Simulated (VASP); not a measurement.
# CsI (Fm-3m) in VASP: notebook

Runs on CsI. Level: PBEsol. Tasks: single point.

Everything below comes from runs of VASP 6.6.1. Logs are shortened: lines on timing, memory, paths and dates and some standing lists are left out, and cuts for length are marked.

## 1. The crystal as given

Symmetry: Fm-3m, No. 225, cubic system. The conventional cell has a = 7.810 Å, b = 7.810 Å, c = 7.810 Å, α = 90.00°, β = 90.00°, γ = 90.00°. Cs (site symmetry m-3m) has 6 I at 3.91 Å as nearest neighbours. I (site symmetry m-3m) has 6 Cs at 3.91 Å as nearest neighbours.

The cell comes from a database or a generator and needn't be the stable form of this composition.

## 2. Single point, PBEsol

File INCAR:

```
SYSTEM = CsI
ADDGRID = .False. ; ALGO = Normal
EDIFF = 1E-6 ; ENCUT = 400
GGA = PS ; ISIF = 2
ISMEAR = 0 ; LASPH = .True.
LCHARG = .False. ; LREAL = .False.
LWAVE = .False. ; NELM = 100
PREC = Accurate ; SIGMA = 0.05
```

File KPOINTS:

```
k-points
0
Gamma
  3 3 3
  0 0 0
```

File POSCAR:

```
CsI
1.0
    0.0000000000      3.9050812520      3.9050812520
    3.9050812520      0.0000000000      3.9050812520
    3.9050812520      3.9050812520      0.0000000000
Cs I
1 1
Direct
    0.0000000000      0.0000000000      0.0000000000
    0.5000000000      0.5000000000      0.5000000000
```

Potentials or basis: VASP PAW PBE potentials, release 64 (Cs_sv, I).

The run is started by

```console
cat potpaw_PBE.64/Cs_sv/POTCAR potpaw_PBE.64/I/POTCAR > POTCAR
mpirun -np 1 vasp_std > vasp.out
```

OUTCAR:

```text
SYSTEM = CsI
   EDIFF = 1E-6
   ENCUT = 400
   GGA = PS
   ISIF = 2
   ISMEAR = 0
   LASPH = .True.
   LREAL = .False.
   NELM = 100
   PREC = Accurate

 Found      4 irreducible k-points:

 Following reciprocal coordinates:
            Coordinates               Weight
  0.000000  0.000000  0.000000      1.000000
  0.333333  0.000000  0.000000      8.000000
  0.333333  0.333333  0.000000      6.000000
 -0.333333  0.333333  0.000000     12.000000
   k-points           NKPTS =      4   k-points in BZ     NKDIM =      4   number of bands    NBANDS=     12
   number of dos      NEDOS =    301   number of ions     NIONS =      2
   total plane-waves  NPLWV =  46656
   dimension x,y,z NGX =    36 NGY =   36 NGZ =   36
   dimension x,y,z NGXF=    72 NGYF=   72 NGZF=   72
   ions per type =               1   1
   NGX,Y,Z   is equivalent  to a cutoff of  10.84, 10.84, 10.84 a.u.
   NGXF,Y,Z  is equivalent  to a cutoff of  21.67, 21.67, 21.67 a.u.
 SYSTEM =  CsI
   PREC   = accura    normal or accurate (medium, high low for compatibility)
   ISTART =      0    job   : 0-new  1-cont  2-samecut
   ICHARG =      2    charge: 1-file 2-atom 10-const
   ISPIN  =      1    spin polarized calculation?
   LNONCOLLINEAR =      F non collinear calculations
   LSORBIT =      F    spin-orbit coupling
   LASPH  =      T    aspherical Exc in radial PAW
   ENCUT  =  400.0 eV  29.40 Ry    5.42 a.u.   9.01  9.01  9.01*2*pi/ulx,y,z
   NELM   =    100;   NELMIN=  2; NELMDL= -5     # of ELM steps
   EDIFF  = 0.1E-05   stopping-criterion for ELM
   LREAL  =      F    real-space projection
   EDIFFG = 0.1E-04   stopping-criterion for IOM
   NSW    =      0    number of steps for IOM
   IBRION =     -1    ionic relax: 0-MD 1-quasi-New 2-CG
   NFREE  =      0    steps in history (QN), initial steepest desc. (CG)
   ISIF   =      2    stress and relaxation
   ISYM   =      2    0-nonsym 1-usesym 2-fastsym
   POTIM  = 0.5000    time-step for ionic-motion
   TEBEG  =    0.0;   TEEND  =   0.0 temperature during run
   PSTRESS=    0.0 pullay stress
   NELECT =      16.0000    total number of electrons
   NUPDOWN=      -1.0000    fix difference up-down
   EMIN   =  10.00;   EMAX   =-10.00  energy-range for DOS
   EFERMI =   0.00;   METHOD = LEGACY
   ISMEAR =     0;   SIGMA  =   0.05  broadening in eV -4-tet -1-fermi 0-gaus
   EFERMI_NEDOS =   21; number of points for ismear=-14 and -15
   IALGO  =     38    algorithm
   IMIX   =      4    mixing-type and parameters
     AMIX     =   0.40;   BMIX     =  1.00
     AMIX_MAG =   1.60;   BMIX_MAG =  1.00
  volume/ion in A,a.u.               =      59.55       401.87
  Fermi-wavevector in a.u.,A,eV,Ry     =   0.838445  1.584432  9.564767  0.702991
  Thomas-Fermi vector in A             =   1.952501
   LORBIT       =      0    0 simple, 1 ext, 2 COOP (PROOUT), +10 PAW based schemes
   GGA     = PS    functional components
   LHFCALC =     F    Hartree Fock is set to
   AEXX    =    0.0000 exact exchange contribution
   IVDW    =     0    specifies the selected vdW correction
   LEPSILON=     F    determine dielectric tensor
   LRPA    =     F    only Hartree local field effects (RPA)
 non-spin polarized calculation
 Gauss-broadening in eV      SIGMA  =   0.05
  energy-cutoff  :      400.00
  volume of cell :      119.10
 maximum number of plane-waves:      2181
   NGX = 17   NGY = 17   NGZ = 17

 number of electron      16.0000001 magnetization

 Free energy of the ion-electron system (eV)
  ---------------------------------------------------
  ext. energy  EPLUGINS =         0.00000000
  ---------------------------------------------------
  free energy    TOTEN  =        -5.75263689 eV

  energy without entropy =       -5.75263689  energy(sigma->0) =       -5.75263689

 E-fermi :  -0.5834     XC(G=0):  -6.8728

 val. band max:       -0.8477475034   @ k =   0.0000   0.0000   0.0000
 cond. band min:       2.9277448221   @ k =   0.0000   0.0000   0.0000
 fundamental gap:      3.7754923255
 Fermi energy:        -0.5834446399

 k-point     1 :       0.0000    0.0000    0.0000
  band No.  band energies     occupation
      1     -20.7962      2.00000
      2     -11.0650      2.00000
      3      -7.5760      2.00000
      4      -7.5760      2.00000
      5      -7.5760      2.00000
      6      -0.8477      2.00000
      7      -0.8477      2.00000
      8      -0.8477      2.00000
      9       2.9277      0.00000
     10       4.7647      0.00000
     11       4.7647      0.00000
     12       4.7647      0.00000

 k-point     2 :       0.3333    0.0000    0.0000
  band No.  band energies     occupation
      1     -20.7906      2.00000
      2     -11.0935      2.00000
      3      -7.5787      2.00000
      4      -7.5787      2.00000
      5      -7.5464      2.00000
      6      -1.4752      2.00000
      7      -1.1056      2.00000
      8      -1.1056      2.00000
      9       4.4669      0.00000
     10       5.0181      0.00000
     11       5.7408      0.00000
     12       5.7408      0.00000

 k-point     3 :       0.3333    0.3333    0.0000
  band No.  band energies     occupation
      1     -20.7890      2.00000
      2     -11.0578      2.00000
      3      -7.6360      2.00000
      4      -7.6248      2.00000
      5      -7.6248      2.00000
      6      -1.3260      2.00000
      7      -0.9352      2.00000
      8      -0.9352      2.00000
      9       3.7758      0.00000
     10       4.3830      0.00000
     11       5.8490      0.00000
     12       6.6995      0.00000

 k-point     4 :      -0.3333    0.3333    0.0000
  band No.  band energies     occupation
      1     -20.7871      2.00000
      2     -11.0670      2.00000
      3      -7.6917      2.00000
      4      -7.6038      2.00000
      5      -7.5830      2.00000
      6      -1.3610      2.00000
      7      -1.1238      2.00000
      8      -1.0886      2.00000
      9       4.5765      0.00000
     10       5.4101      0.00000
     11       5.8190      0.00000
     12       6.3317      0.00000

------------------------ aborting loop because EDIFF is reached ----------------------------------------

  FORCE on cell =-STRESS in cart. coord.  units (eV):
  Direction    XX          YY          ZZ          XY          YZ          ZX
  --------------------------------------------------------------------------------------
  -------------------------------------------------------------------------------------
  Total       -0.3903354     -0.3903354     -0.3903354      0.0000000      0.0000000     -0.0000000
  in kB       -5.2508343     -5.2508343     -5.2508343      0.0000000      0.0000000     -0.0000000
  external PRESSURE =      -5.2508343 kB  Pullay stress =       0.0000000 kB

 VOLUME and BASIS-vectors are now :
 -----------------------------------------------------------------------------
  energy-cutoff  :      400.00
  volume of cell :      119.10
      direct lattice vectors                 reciprocal lattice vectors
     0.000000000  3.905081252  3.905081252    -0.128038309  0.128038309  0.128038309
     3.905081252  0.000000000  3.905081252     0.128038309 -0.128038309  0.128038309
     3.905081252  3.905081252  0.000000000     0.128038309  0.128038309 -0.128038309

 POSITION                                       TOTAL-FORCE (eV/Angst)
 -----------------------------------------------------------------------------------
      0.00000      0.00000      0.00000         0.000000      0.000000      0.000000
      3.90508      3.90508      3.90508        -0.000000     -0.000000     -0.000000
 -----------------------------------------------------------------------------------
    total drift:                                0.000000      0.000000      0.000000

  FREE ENERGIE OF THE ION-ELECTRON SYSTEM (eV)
  ---------------------------------------------------
  free  energy   TOTEN  =        -5.7526368857 eV

  energy  without entropy=       -5.7526368857  energy(sigma->0) =       -5.75263689
```

It took 4.8 s on 1 thread of AMD EPYC 9R45 (Zen 5), shared host; peak memory 0.16 GiB.

These settings aren't checked as converged: the numbers below hold their error.

Results:

```yaml
Free_energy: -5.7526 eV
Pressure: -0.5 GPa
Band_gap_on_the_k_mesh: 3.78 eV, direct
```

Caveat: the k mesh is coarse (spacing up to 0.46 Å⁻¹), so the values aren't converged; the PAW data sets were made with another functional, which shifts forces and pressure a little; spin-orbit coupling is left out, which moves the levels of the heavy elements.

## 3. Single point, PBEsol

INCAR is that of step 2.

KPOINTS is that of step 2.

File POSCAR:

```
CsI
1.0
    0.0000000000      3.9050812520      3.9050812520
    3.9050812520      0.0000000000      3.9050812520
    3.9050812520      3.9050812520      0.0000000000
Cs I
1 1
Direct
    0.0068730000      0.0052240000      0.0037130000
    0.4739350000      0.5114000000      0.5078310000
```

Potentials or basis: VASP PAW PBE potentials, release 64 (Cs_sv, I).

The run is started by

```console
cat potpaw_PBE.64/Cs_sv/POTCAR potpaw_PBE.64/I/POTCAR > POTCAR
mpirun -np 1 vasp_std > vasp.out
```

Run time: 9.3 s. Hardware: 1 thread of AMD EPYC 9R45 (Zen 5), shared host; peak memory 0.16 GiB.

The run converged, but some of its settings lie outside the range that counts as converged, so its numbers aren't taken as properties of the crystal.

What came out:

```
Free energy            : -5.7446 eV
Pressure               : -0.5 GPa
Largest force          : 0.102 eV/Å
Band gap on the k mesh : 3.78 eV, direct
```

Caveat: the k mesh is coarse (spacing up to 0.46 Å⁻¹), so the values aren't converged; the PAW data sets were made with another functional, which shifts forces and pressure a little; spin-orbit coupling is left out, which moves the levels of the heavy elements.

## 4. The reference run

An earlier run on the cell as given: functional PBE; potentials or basis VASP PAW PBE potentials, release 64 (Cs_sv, I); cutoff 520 eV; k mesh 6 × 6 × 6; occupations fermi-dirac, width 0.05 eV; no spin polarisation.

* Pressure: 0.2 GPa
* Band gap on the k mesh: 3.90 eV, direct
